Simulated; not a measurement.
**Energy ranking of CsScCl3 structures**

These are results of an electronic-structure code, DFT PBE, scalar-relativistic, plane waves, PAW, not measurements. All cells share a 420 eV cutoff and Γ-centred k meshes spaced at most 0.3 Å⁻¹ (0.19 for metals, 2π included).

All energies are static (0 K, no zero-point motion). The comparison covers the computed candidates alone. For metals, differences of a few meV/atom aren't resolved. No run is spin-polarised.

```
#                               started from         space group  atoms  V (Å³/atom)  ΔE (meV/atom)  gap on mesh (eV)  rattle test
1                              database cell  P6_3/mmc (No. 194)     10         30.4              0              0.00            -
2                      cubic perovskite type     Pm-3m (No. 221)      5         27.9             76              0.00      returns
3  sites of a reported CeGa3Cu cell, changed      I4mm (No. 107)      5         39.7            224              0.00            -
```

The lowest structure: Space group P6_3/mmc (No. 194), hexagonal, a = 7.657 Å, c = 5.991 Å. Cs has 12 Cl at 3.78–3.83 Å; Sc has 6 Cl at 2.60 Å and 2 Sc at 3.00 Å; Cl has 2 Sc at 2.60 Å. Its energy against the elements is -2.03 eV/atom. Formation energies are uncorrected and refer to the lowest elemental structures computed at the same level (Cl₂ as a molecule).

```xyz
10
Lattice="7.6571 0.0000 0.0000 -3.8286 6.6313 0.0000 0.0000 0.0000 5.9912" Properties=species:S:1:pos:R:3 pbc="T T T"
Cs    0.0000    4.4209    4.4934
Cs    3.8286    2.2104    1.4978
Sc    0.0000    0.0000    0.0000
Sc    0.0000    0.0000    2.9956
Cl   -1.9913    5.5705    1.4978
Cl    1.8372    1.0607    4.4934
Cl    0.0000    2.1215    1.4978
Cl    5.8199    1.0607    4.4934
Cl    1.9913    5.5705    1.4978
Cl    3.8286    4.5098    4.4934
```

The second: Space group Pm-3m (No. 221), cubic, a = 5.187 Å. Cs has 12 Cl at 3.67 Å; Sc is coordinated by 6 Cl at 2.59 Å; Cl has 2 Sc at 2.59 Å.

(1) At what pressure would number 2, the only denser structure, take over if both were incompressible?

## Answers

(1) ΔE/ΔV is 76 meV/atom over 30.42 − 27.91 Å³/atom, about 4.8 GPa. This crude estimate ignores compression.

Run times: 10 of the runs behind this needed 4.6 s to 1.8 min of wall time each (median 22 s), on 1 to 4 threads of Arm Neoverse V1 or Arm Neoverse V2 (where recorded). For example: PBE relaxation (2 atoms), 20 s on one thread; PBE cell relaxation (6 runs, 2 to 10 atoms), 15 s to 1.8 min each on 1 to 4 threads. Launch command of the longest: `dft run input.yaml --threads 1 --pin off --max-ram 2560MiB --backend cpu --events-out ev --progress --plain --runs-dir out`. The times give a sense of scale, and aren't a controlled comparison. Some hosts were shared with other jobs. The program was a development build.
